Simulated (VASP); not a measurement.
Here is a VASP 6.6.1 calculation.

The input POSCAR:

```
CaF2
1.0
    0.0000000000      2.7310000000      2.7310000000
    2.7310000000      0.0000000000      2.7310000000
    2.7310000000      2.7310000000      0.0000000000
Ca F
1 2
Direct
    0.0000000000      0.0000000000      0.0000000000
    0.7500000000      0.7500000000      0.7500000000
    0.2500000000      0.2500000000      0.2500000000
```

The input INCAR.step1:

```
SYSTEM = CaF2
PREC = Accurate
ENCUT = 600
EDIFF = 1E-8
ISMEAR = 0
SIGMA = 0.02
LREAL = .FALSE.
LASPH = .TRUE.
NELM = 100
ALGO = Normal
ISIF = 3
LWAVE = .FALSE.
LCHARG = .FALSE.
GGA = PE
IBRION = 2
NSW = 40
EDIFFG = -0.002
```

INCAR.step2

```
SYSTEM = CaF2
PREC = Accurate
ENCUT = 600
EDIFF = 1E-8
ISMEAR = 0
SIGMA = 0.02
LREAL = .FALSE.
LASPH = .TRUE.
NELM = 100
ALGO = Normal
ISIF = 2
LWAVE = .FALSE.
LCHARG = .FALSE.
GGA = PE
IBRION = 8
NSW = 1
```

KPOINTS

```
regular mesh
0
G
  6 6 6
  0 0 0
```

Potentials or basis: VASP PAW PBE potentials, release 64 (Ca_sv, F).

The run is started by

```bash
$ cat potpaw_PBE.64/Ca_sv/POTCAR potpaw_PBE.64/F/POTCAR > POTCAR
$ cp INCAR.step1 INCAR
$ mpirun -np 1 vasp_std > vasp.out
$ cp CONTCAR POSCAR
$ cp INCAR.step2 INCAR
$ mpirun -np 1 vasp_std > vasp.out
```

(1) Estimate the highest phonon frequency at Γ, LO-TO splitting left out.

(2) Predict the relaxed volume.

Results:

(1) 308 cm⁻¹.

(2) 13.97 Å³/atom.

Run time: the PBE phonon run behind this needed 2.9 min (wall time) on one MPI rank of Intel Xeon Platinum 8259CL (Skylake/Cascade Lake). The host was shared, so the time is rough.
